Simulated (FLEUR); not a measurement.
# CrB2 (P6/mmm) in FLEUR: convergence with k mesh

Aim: find how far k mesh must go before the results for CrB2 settle, at PBE. This setting moves, with any that are tied to it; all else stays.

All numbers are computed with FLEUR MaX-R8.1 (later development tree); they aren't measurements. Logs are shortened: lines on timing, memory, paths and dates and some standing lists are left out, and cuts for length are marked.

### Step 1. The structure

It takes space group P6/mmm (No. 191, hexagonal). Conventional cell: a = 2.970 Å, b = 2.970 Å, c = 3.070 Å, α = 90.00°, β = 90.00°, γ = 120.00°. Cr (site symmetry 6/mmm) is surrounded by 12 B at 2.30 Å. Around B (site symmetry -6m2) lie 3 B at 1.71 Å.

### Step 2. With k mesh 2 × 2 × 2

File inp.xml:

```xml
<?xml version="1.0" encoding="UTF-8" standalone="no"?>
<fleurInput fleurInputVersion="0.39">
   <comment>
      CrB2                                                                                                
   </comment>
   <calculationSetup>
      <cutoffs Kmax="4.83" Gmax="15.0" GmaxXC="15.0" numbands="0"/>
      <scfLoop itmax="60" minDistance="0.00001" maxIterBroyd="15" imix="Anderson" alpha="0.05" precondParam="0.0" spinf="2.0" sdNocoIR="T"/>
      <coreElectrons ctail="T" frcor="F" kcrel="0" coretail_lmax="0"/>
      <xcFunctional name="pbe" relativisticCorrections="F"/>
      <magnetism jspins="2"/>
      <soc l_soc="F" theta="0.0" phi="0.0" spav="F"/>
      <expertModes spex="0" secvar="F"/>
      <geometryOptimization l_f="T" forcealpha="1.0" forcemix="BFGS" epsdisp="0.0005" epsforce="0.0002"/>
      <ldaU l_linMix="F" mixParam="0.05" spinf="1.0"/>
   </calculationSetup>
   <cell>
      <bzIntegration valenceElectrons="20.0" mode="hist" fermiSmearingEnergy="0.00183747">
         <kPointListSelection listName="default-1"/>
         <!-- k-points included here -->
         <xi:include xmlns:xi="http://www.w3.org/2001/XInclude" href="kpts.xml"> </xi:include>
      </bzIntegration>
      <!-- symmetry operations included here -->
      <xi:include xmlns:xi="http://www.w3.org/2001/XInclude" href="sym.xml"> </xi:include>
      <bulkLattice scale="1.0">
         <bravaisMatrix>
            <row-1>    5.6124865900619998     0.0000000000000000     0.0000000000000000</row-1>
            <row-2>   -2.8062432950309999     4.8605559653180119     0.0000000000000000</row-2>
            <row-3>    0.0000000000000000     0.0000000000000000     5.8014592025219995</row-3>
         </bravaisMatrix>
      </bulkLattice>
   </cell>
   <atomSpecies>
      <species name="Chromium (3.001" element="Cr" atomicNumber="24">
         <mtSphere radius="2.5" gridPoints="837" logIncrement="0.015"/>
         <atomicCutoffs lmax="10" lnonsphr="10"/>
         <electronConfig flipSpins="F">
            <coreConfig>(1s1/2) (2s1/2) (2p1/2) (2p3/2)</coreConfig>
            <valenceConfig>(3s1/2) (3p1/2) (3p3/2) (4s1/2) (3d3/2) (3d5/2)</valenceConfig>
            <stateOccupation state="(4s1/2)" spinUp="0.5" spinDown="0.5"/>
            <stateOccupation state="(3d3/2)" spinUp="1.0005" spinDown="0.9995"/>
            <stateOccupation state="(3d5/2)" spinUp="3.0" spinDown="0.0"/>
         </electronConfig>
         <energyParameters s="4" p="4" d="3" f="4"/>
         <lo type="SCLO" l="0" n="3" eDeriv="0"/>
         <lo type="SCLO" l="1" n="3" eDeriv="0"/>
         <lo type="SCLO" l="1" n="3" eDeriv="1"/>
         <lo type="SCLO" l="2" n="3" eDeriv="2"/>
         <lo type="SCLO" l="3" n="4" eDeriv="2"/>
      </species>
      <species name="Boron (B)" element="B" atomicNumber="5">
         <mtSphere radius="1.49" gridPoints="497" logIncrement="0.02"/>
         <atomicCutoffs lmax="8" lnonsphr="8"/>
         <electronConfig flipSpins="F">
            <coreConfig>(1s1/2)</coreConfig>
            <valenceConfig>(2s1/2) (2p1/2) (2p3/2)</valenceConfig>
            <stateOccupation state="(2p1/2)" spinUp="0.166667" spinDown="0.166667"/>
            <stateOccupation state="(2p3/2)" spinUp="0.333333" spinDown="0.333333"/>
         </electronConfig>
         <energyParameters s="2" p="2" d="3" f="4"/>
         <lo type="SCLO" l="0" n="2" eDeriv="2"/>
         <lo type="SCLO" l="1" n="2" eDeriv="2"/>
         <lo type="SCLO" l="2" n="3" eDeriv="2"/>
      </species>
   </atomSpecies>
   <atomGroups>
      <atomGroup species="Chromium (3.001">
         <relPos label="                   1">.0000000000 .0000000000 .0000000000</relPos>
         <force calculate="T" relaxXYZ="TTT"/>
      </atomGroup>
      <atomGroup species="Boron (B)">
         <relPos label="                   2">-1.000/3.000 1.000/3.000 1.000/2.000</relPos>
         <relPos label="                   3">1.000/3.000 -1.000/3.000 1.000/2.000</relPos>
         <force calculate="T" relaxXYZ="TTT"/>
      </atomGroup>
   </atomGroups>
   <output dos="F" band="F" slice="F">
      <checks vchk="F" cdinf="F"/>
      <bandDOS minEnergy="-.5*Htr" maxEnergy="0.5*Htr" sigma="0.015" storeEVData="T"/>
      <vacuumDOS vacdos="F" integ="F" star="F" nstars="0" locx1="0.0" locy1="0.0" locx2="0.0" locy2="0.0" nstm="0" tworkf="0.0"/>
      <unfoldingBand unfoldBand="F" supercellX="1" supercellY="1" supercellZ="1"/>
      <plotting iplot="0" polar="F">
         <plot TwoD="T" vec1="  1.0  0.0  0.0" vec2="  0.0  1.0  0.0" vec3="  0.0  0.0  1.0" zero="  0.0  0.0  0.0" file="plot"/>
      </plotting>
      <chargeDensitySlicing numkpt="0" minEigenval="0.0" maxEigenval="0.0" nnne="0" pallst="F"/>
      <specialOutput eonly="F"/>
      <moessbauerParams electricFieldGradient="T" isomerShift="T" coreHyperfine="T" valenceHyperfine="T"/>
      <magneticCircularDichroism mcd="F" energyLo="-10.0" energyUp="0.0"/>
   </output>
  <!-- We include the file relax.xml here to enable relaxations (see documentation) -->
  <xi:include xmlns:xi="http://www.w3.org/2001/XInclude" href="relax.xml"> <xi:fallback/> </xi:include>
</fleurInput>
```

File crystal.txt:

```
CrB2
&input cartesian=F /
2.9700000000  0.0000000000  0.0000000000
-1.4850000000  2.5720954492  0.0000000000
0.0000000000  0.0000000000  3.0700000000
1.8897261246
1.0 1.0 1.0

3
24 0.0000000000  0.0000000000  0.0000000000 : 3.001
5 0.6666666667  0.3333333333  0.5000000000
5 0.3333333333  0.6666666667  0.5000000000

&kpt div1=2 div2=2 div3=2 gamma=T /
```

Potentials or basis: all-electron, FLAPW.

The run is started by

```sh
$ inpgen -f crystal.txt -profile fastHighL
$ # inp.xml edited to the form shown
$ fleur_MPI
```

What it wrote:

```text
Welcome to FLEUR        (www.flapw.de)
      MaX-Release 8.1          (www.max-centre.eu)

 ========== k-point set info ==========
 Selected k-point list: default-1
 k-point list type: mesh
 2 x 2 x 2
 Number of k points: 4

 ------------Calculation Setup---------------------------
 Number of MPI-tasks      :            1
 Number of PE/node        :            1
 Number of OMP-threads    :            1
 Most efficient MPI parallelization for:
           1           2           4
 Additional eigenvalue parallelization possible
 Number of basis functions:          420
 Approximate size of matrices (H+S) per k-point:         0.003 GB
 --------------------------------------------------------
Nuclear radius smaller than smallest radial mesh point for atom type 2 -- skipping its core isomer shift
Nuclear radius smaller than smallest radial mesh point for atom type 2 -- skipping its isomer shift
 Iteration:     1   Distance:      56.56506580 me/bohr^3
Nuclear radius smaller than smallest radial mesh point for atom type 2 -- skipping its core isomer shift
Nuclear radius smaller than smallest radial mesh point for atom type 2 -- skipping its isomer shift
 Iteration:     2   Distance:      33.07368631 me/bohr^3
Nuclear radius smaller than smallest radial mesh point for atom type 2 -- skipping its core isomer shift
Nuclear radius smaller than smallest radial mesh point for atom type 2 -- skipping its isomer shift
 Iteration:     3   Distance:      20.33941348 me/bohr^3
Nuclear radius smaller than smallest radial mesh point for atom type 2 -- skipping its core isomer shift
Nuclear radius smaller than smallest radial mesh point for atom type 2 -- skipping its isomer shift
 Iteration:     4   Distance:      11.29485910 me/bohr^3
Nuclear radius smaller than smallest radial mesh point for atom type 2 -- skipping its core isomer shift
Nuclear radius smaller than smallest radial mesh point for atom type 2 -- skipping its isomer shift
 Iteration:     5   Distance:      10.83299020 me/bohr^3
Nuclear radius smaller than smallest radial mesh point for atom type 2 -- skipping its core isomer shift
Nuclear radius smaller than smallest radial mesh point for atom type 2 -- skipping its isomer shift
 Iteration:     6   Distance:      13.36174972 me/bohr^3
Nuclear radius smaller than smallest radial mesh point for atom type 2 -- skipping its core isomer shift
Nuclear radius smaller than smallest radial mesh point for atom type 2 -- skipping its isomer shift
 Iteration:     7   Distance:       5.60803845 me/bohr^3
Nuclear radius smaller than smallest radial mesh point for atom type 2 -- skipping its core isomer shift
Nuclear radius smaller than smallest radial mesh point for atom type 2 -- skipping its isomer shift
 Iteration:     8   Distance:       5.44669784 me/bohr^3
Nuclear radius smaller than smallest radial mesh point for atom type 2 -- skipping its core isomer shift
Nuclear radius smaller than smallest radial mesh point for atom type 2 -- skipping its isomer shift
 Iteration:     9   Distance:      11.27773589 me/bohr^3
Nuclear radius smaller than smallest radial mesh point for atom type 2 -- skipping its core isomer shift
Nuclear radius smaller than smallest radial mesh point for atom type 2 -- skipping its isomer shift
 Iteration:    10   Distance:      11.20907069 me/bohr^3
Nuclear radius smaller than smallest radial mesh point for atom type 2 -- skipping its core isomer shift
Nuclear radius smaller than smallest radial mesh point for atom type 2 -- skipping its isomer shift
 Iteration:    11   Distance:       7.46204900 me/bohr^3
Nuclear radius smaller than smallest radial mesh point for atom type 2 -- skipping its core isomer shift
Nuclear radius smaller than smallest radial mesh point for atom type 2 -- skipping its isomer shift
 Iteration:    12   Distance:       7.40888160 me/bohr^3
Nuclear radius smaller than smallest radial mesh point for atom type 2 -- skipping its core isomer shift
Nuclear radius smaller than smallest radial mesh point for atom type 2 -- skipping its isomer shift
[... 23 lines left out ...]
 Iteration:    22   Distance:       0.92898544 me/bohr^3
Nuclear radius smaller than smallest radial mesh point for atom type 2 -- skipping its core isomer shift
Nuclear radius smaller than smallest radial mesh point for atom type 2 -- skipping its isomer shift
 Iteration:    23   Distance:       0.21027818 me/bohr^3
Nuclear radius smaller than smallest radial mesh point for atom type 2 -- skipping its core isomer shift
Nuclear radius smaller than smallest radial mesh point for atom type 2 -- skipping its isomer shift
 Iteration:    24   Distance:       0.19179939 me/bohr^3
Nuclear radius smaller than smallest radial mesh point for atom type 2 -- skipping its core isomer shift
Nuclear radius smaller than smallest radial mesh point for atom type 2 -- skipping its isomer shift
 Iteration:    25   Distance:       0.09625448 me/bohr^3
Nuclear radius smaller than smallest radial mesh point for atom type 2 -- skipping its core isomer shift
Nuclear radius smaller than smallest radial mesh point for atom type 2 -- skipping its isomer shift
 Iteration:    26   Distance:       0.07292869 me/bohr^3
Nuclear radius smaller than smallest radial mesh point for atom type 2 -- skipping its core isomer shift
Nuclear radius smaller than smallest radial mesh point for atom type 2 -- skipping its isomer shift
 Iteration:    27   Distance:       0.02432606 me/bohr^3
Nuclear radius smaller than smallest radial mesh point for atom type 2 -- skipping its core isomer shift
Nuclear radius smaller than smallest radial mesh point for atom type 2 -- skipping its isomer shift
 Iteration:    28   Distance:       0.01923813 me/bohr^3
Nuclear radius smaller than smallest radial mesh point for atom type 2 -- skipping its core isomer shift
Nuclear radius smaller than smallest radial mesh point for atom type 2 -- skipping its isomer shift
 Iteration:    29   Distance:       0.01148238 me/bohr^3
Nuclear radius smaller than smallest radial mesh point for atom type 2 -- skipping its core isomer shift
Nuclear radius smaller than smallest radial mesh point for atom type 2 -- skipping its isomer shift
 Iteration:    30   Distance:       0.00950759 me/bohr^3
Nuclear radius smaller than smallest radial mesh point for atom type 2 -- skipping its core isomer shift
Nuclear radius smaller than smallest radial mesh point for atom type 2 -- skipping its isomer shift
 Iteration:    31   Distance:       0.00639497 me/bohr^3
Nuclear radius smaller than smallest radial mesh point for atom type 2 -- skipping its core isomer shift
Nuclear radius smaller than smallest radial mesh point for atom type 2 -- skipping its isomer shift
 Iteration:    32   Distance:       0.00175596 me/bohr^3
Nuclear radius smaller than smallest radial mesh point for atom type 2 -- skipping its core isomer shift
Nuclear radius smaller than smallest radial mesh point for atom type 2 -- skipping its isomer shift
 Iteration:    33   Distance:       0.00131634 me/bohr^3
Nuclear radius smaller than smallest radial mesh point for atom type 2 -- skipping its core isomer shift
Nuclear radius smaller than smallest radial mesh point for atom type 2 -- skipping its isomer shift
 Iteration:    34   Distance:       0.00059764 me/bohr^3
Nuclear radius smaller than smallest radial mesh point for atom type 2 -- skipping its core isomer shift
Nuclear radius smaller than smallest radial mesh point for atom type 2 -- skipping its isomer shift
 Iteration:    35   Distance:       0.00022045 me/bohr^3
Nuclear radius smaller than smallest radial mesh point for atom type 2 -- skipping its core isomer shift
Nuclear radius smaller than smallest radial mesh point for atom type 2 -- skipping its isomer shift
 Iteration:    36   Distance:       0.00021314 me/bohr^3
Nuclear radius smaller than smallest radial mesh point for atom type 2 -- skipping its core isomer shift
Nuclear radius smaller than smallest radial mesh point for atom type 2 -- skipping its isomer shift
 Iteration:    37   Distance:       0.00017923 me/bohr^3
Nuclear radius smaller than smallest radial mesh point for atom type 2 -- skipping its core isomer shift
Nuclear radius smaller than smallest radial mesh point for atom type 2 -- skipping its isomer shift
 Iteration:    38   Distance:       0.00003109 me/bohr^3
Nuclear radius smaller than smallest radial mesh point for atom type 2 -- skipping its core isomer shift
Nuclear radius smaller than smallest radial mesh point for atom type 2 -- skipping its isomer shift
 Iteration:    39   Distance:       0.00000786 me/bohr^3
Nuclear radius smaller than smallest radial mesh point for atom type 2 -- skipping its core isomer shift
Nuclear radius smaller than smallest radial mesh point for atom type 2 -- skipping its isomer shift

 ********************************************************************
 Run finished successfully
 Stop message:
   Structural relaxation: Done
 ********************************************************************
```

It took 63 s on 1 thread of Arm Neoverse V1, shared host; peak memory 0.08 GiB.

Results:

```
Free energy                                           : -29949.1221 eV
Band gap on the k mesh                                : none (metal or under the smearing width)
Net moment                                            : 1.25 μB per cell
Site moments                                          : Cr +1.36; B -0.03 μB
Valence electrons inside the program's atomic spheres : Cr 13.40; B 1.39 (radii Cr 2.5, B 1.49 bohr)
```

### Step 3. With k mesh 4 × 4 × 4

inp.xml is that of step 2.

crystal.txt: that of step 2 with these lines changed.

```diff
@@ -13,2 +13,2 @@
 
-&kpt div1=2 div2=2 div3=2 gamma=T /
+&kpt div1=4 div2=4 div3=4 gamma=T /
```

Potentials or basis: all-electron, FLAPW.

The run is started by

```sh
$ inpgen -f crystal.txt -profile fastHighL
$ # inp.xml edited to the form shown
$ fleur_MPI
```

It took 86 s on 1 thread of Arm Neoverse V1, shared host; peak memory 0.09 GiB.

What came out:

```yaml
Free_energy: -29949.6551 eV
Band_gap_on_the_k_mesh: none (metal or under the smearing width)
Net_moment: 1.62 μB per cell
Site_moments: Cr +1.68; B -0.02 μB
Valence_electrons_inside_the_program's_atomic_spheres: Cr 13.43; B 1.38 (radii Cr 2.5, B 1.49 bohr)
```

### Step 4. With k mesh 6 × 6 × 5

inp.xml is that of step 3.

crystal.txt: that of step 3 with these lines changed.

```diff
@@ -13,2 +13,2 @@
 
-&kpt div1=4 div2=4 div3=4 gamma=T /
+&kpt div1=6 div2=6 div3=5 gamma=T /
```

The run is started by

```sh
$ inpgen -f crystal.txt -profile fastHighL
$ # inp.xml edited to the form shown
$ fleur_MPI
```

It took 2.5 min on 1 thread of Arm Neoverse V1, shared host; peak memory 0.08 GiB.

Results:

| Property | Result |
| --- | --- |
| Free energy | -29949.6730 eV |
| Band gap on the k mesh | none (metal or under the smearing width) |
| Net moment | 1.31 μB per cell |
| Site moments | Cr +1.32; B -0.01 μB |
| Valence electrons inside the program's atomic spheres | Cr 13.44; B 1.38 (radii Cr 2.5, B 1.49 bohr) |

### Step 5. With k mesh 7 × 7 × 6

inp.xml is that of step 4.

crystal.txt: that of step 4 with these lines changed.

```diff
@@ -13,2 +13,2 @@
 
-&kpt div1=6 div2=6 div3=5 gamma=T /
+&kpt div1=7 div2=7 div3=6 gamma=T /
```

The run is started by

```sh
$ inpgen -f crystal.txt -profile fastHighL
$ # inp.xml edited to the form shown
$ fleur_MPI
```

Run time: 4.3 min. Hardware: 1 thread of Arm Neoverse V1, shared host; peak memory 0.09 GiB.

Results:

| Property | Result |
| --- | --- |
| Free energy | -29949.6490 eV |
| Band gap on the k mesh | none (metal or under the smearing width) |
| Net moment | 1.25 μB per cell |
| Site moments | Cr +1.30; B -0.02 μB |
| Valence electrons inside the program's atomic spheres | Cr 13.44; B 1.37 (radii Cr 2.5, B 1.49 bohr) |

### Step 6. With k mesh 8 × 8 × 8

inp.xml is that of step 5.

crystal.txt: that of step 5 with these lines changed.

```diff
@@ -13,2 +13,2 @@
 
-&kpt div1=7 div2=7 div3=6 gamma=T /
+&kpt div1=8 div2=8 div3=8 gamma=T /
```

Potentials or basis: all-electron, FLAPW.

The run is started by

```sh
$ inpgen -f crystal.txt -profile fastHighL
$ # inp.xml edited to the form shown
$ fleur_MPI
```

Wall time 10 min (1 thread of Arm Neoverse V1, shared host); peak memory 0.09 GiB.

The calculation stopped without meeting its thresholds.

### Step 7. With k mesh 10 × 10 × 9

inp.xml is that of step 6.

crystal.txt: that of step 6 with these lines changed.

```diff
@@ -13,2 +13,2 @@
 
-&kpt div1=8 div2=8 div3=8 gamma=T /
+&kpt div1=10 div2=10 div3=9 gamma=T /
```

The run is started by

```sh
$ inpgen -f crystal.txt -profile fastHighL
$ # inp.xml edited to the form shown
$ fleur_MPI
```

Wall time 9.8 min (1 thread of Arm Neoverse V1, shared host); peak memory 0.09 GiB.

What came out:

| Property | Result |
| --- | --- |
| Free energy | -29949.6478 eV |
| Band gap on the k mesh | none (metal or under the smearing width) |
| Net moment | 1.25 μB per cell |
| Site moments | Cr +1.28; B -0.01 μB |
| Valence electrons inside the program's atomic spheres | Cr 13.44; B 1.37 (radii Cr 2.5, B 1.49 bohr) |

### Step 8. With k mesh 12 × 12 × 11

inp.xml is that of step 7.

crystal.txt: that of step 7 with these lines changed.

```diff
@@ -13,2 +13,2 @@
 
-&kpt div1=10 div2=10 div3=9 gamma=T /
+&kpt div1=12 div2=12 div3=11 gamma=T /
```

The run is started by

```sh
$ inpgen -f crystal.txt -profile fastHighL
$ # inp.xml edited to the form shown
$ fleur_MPI
```

Run time: 13 min. Hardware: 1 thread of Arm Neoverse V1, shared host; peak memory 0.1 GiB.

What came out:

- Free energy: -29949.6475 eV
- Band gap on the k mesh: none (metal or under the smearing width)
- Net moment: 1.24 μB per cell
- Site moments: Cr +1.27; B -0.01 μB
- Valence electrons inside the program's atomic spheres: Cr 13.44; B 1.37 (radii Cr 2.5, B 1.49 bohr)

### Step 9. With k mesh 15 × 15 × 14

inp.xml is that of step 8.

crystal.txt: that of step 8 with these lines changed.

```diff
@@ -13,2 +13,2 @@
 
-&kpt div1=12 div2=12 div3=11 gamma=T /
+&kpt div1=15 div2=15 div3=14 gamma=T /
```

Potentials or basis: all-electron, FLAPW.

The run is started by

```sh
$ inpgen -f crystal.txt -profile fastHighL
$ # inp.xml edited to the form shown
$ fleur_MPI
```

It took 18 min on 1 thread of Arm Neoverse V1, shared host.

The calculation hadn't finished when its time ran out.

### Step 10. The series at a glance

| k mesh | energy less the tightest run, at zero smearing (meV/atom) | largest site moment (μB) | SCF cycles | CPU time (s) | peak memory (GiB) |
| --- | --- | --- | --- | --- | --- |
| 2 × 2 × 2 | 177.58 | 1.36 | 40 | 63 | 0.08 |
| 4 × 4 × 4 | -2.68 | 1.68 | 27 | 86 | 0.09 |
| 6 × 6 × 5 | -8.94 | 1.32 | 28 | 150 | 0.08 |
| 7 × 7 × 6 | -0.47 | 1.30 | 38 | 260 | 0.09 |
| 8 × 8 × 8 | not converged | - | - | - | - |
| 10 × 10 × 9 | -0.23 | 1.28 | 36 | 590 | 0.09 |
| 12 × 12 × 11 | 0.00 | 1.27 | 36 | 780 | 0.1 |
| 15 × 15 × 14 | timed out after 1100 s | - | - | - | - |

Against the tightest run, the energy stays within 1 meV/atom from 7 × 7 × 6 on; the largest site moment stays within 0.02 μB from 10 × 10 × 9 on. Meshes of other sizes hit other points, so gaps and Fermi surfaces needn't settle smoothly. The tightest run that finished is the yardstick and may itself not be fully converged.

Caveats: a cell with one magnetic atom can't hold antiferromagnetic order, which such compounds often take.
